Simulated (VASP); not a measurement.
## TbFeSi: single point with PBE

The system is TbFeSi.

```
CELL_PARAMETERS angstrom
4.04578 0.00000 0.00000
0.00000 4.04578 0.00000
0.00000 0.00000 6.44184
ATOMIC_POSITIONS crystal
Tb 0.50000 0.00000 0.68777
Tb 0.00000 0.50000 0.31223
Fe 0.50000 0.50000 0.00000
Fe 0.00000 0.00000 0.00000
Si 0.50000 0.00000 0.17668
Si 0.00000 0.50000 0.82332
```

The cell comes from a database or a generator and needn't be the stable form of this composition.

- Program: VASP 6.6.1
- Task: single point
- Functional: PBE
- Potentials or basis: VASP PAW PBE potentials, release 64 (Tb, Fe, Si)
- Cutoff: 520 eV
- k mesh: 7 × 7 × 4
- Occupations: gaussian, width 0.012 eV
- Spin: collinear spin, ferromagnetic start
- Starting moments: [6.0, 6.0, 3.0, 3.0, 0.0, 0.0] μB
- Further INCAR settings: ALGO = Normal; EDIFF = 1e-07; NBANDS = 44

The pressure is 1.4 GPa and the largest force is 0.340 eV/Å. The band gap on the k mesh is none (metal or under the smearing width), the net moment is 12.44 μB per cell and the site moments are Tb +5.80; Fe +0.22; Si -0.02 μB. The valence electrons inside the program's atomic spheres are Tb 16.32; Fe 7.52; Si 1.70.

Forces on the atoms (eV/Å):
```
Tb   0.000  0.000 -0.339
Tb   0.000  0.000  0.339
Fe   0.000  0.000  0.000
Fe   0.000  0.000  0.000
Si   0.000  0.000  0.340
Si   0.000  0.000 -0.340
```

Stress tensor (GPa, compression positive):
```
0.64 0.00 0.00
0.00 0.64 0.00
0.00 0.00 2.77
```

Levels at points of the mesh, in eV from the Fermi level:
Spin up:
```
           k point  band 34  band 35  band 36  band 37  band 38  band 39  band 40  band 41
(0.00, 0.00, 0.00)    -0.51    -0.39    -0.35     0.42     0.58     1.09     1.36     2.70
(0.00, 0.00, 0.50)    -0.41    -0.41    -0.34    -0.02     0.42     1.19     1.86     1.96
```
Spin down:
```csv
k point,band 21,band 22,band 23,band 24,band 25,band 26,band 27,band 28
"(0.00, 0.00, 0.00)",-0.31,-0.27,-0.23,-0.06,0.07,0.07,0.08,0.35
"(0.00, 0.00, 0.50)",-0.31,-0.25,-0.22,-0.03,0.07,0.14,0.14,0.18
```

Run time: 10 min on 1 thread of Intel(R) Xeon(R) 6975P-C (Granite Rapids), on a shared host, peak memory 0.41 GiB.

Caveat: the magnetic or orbital state may not be the lowest; spin-orbit coupling is left out, which moves the levels of the heavy elements; without U or exact exchange the f levels are misplaced, which can close gaps and shift moments and volumes. The state reached can hang on the start; a lower one may exist.
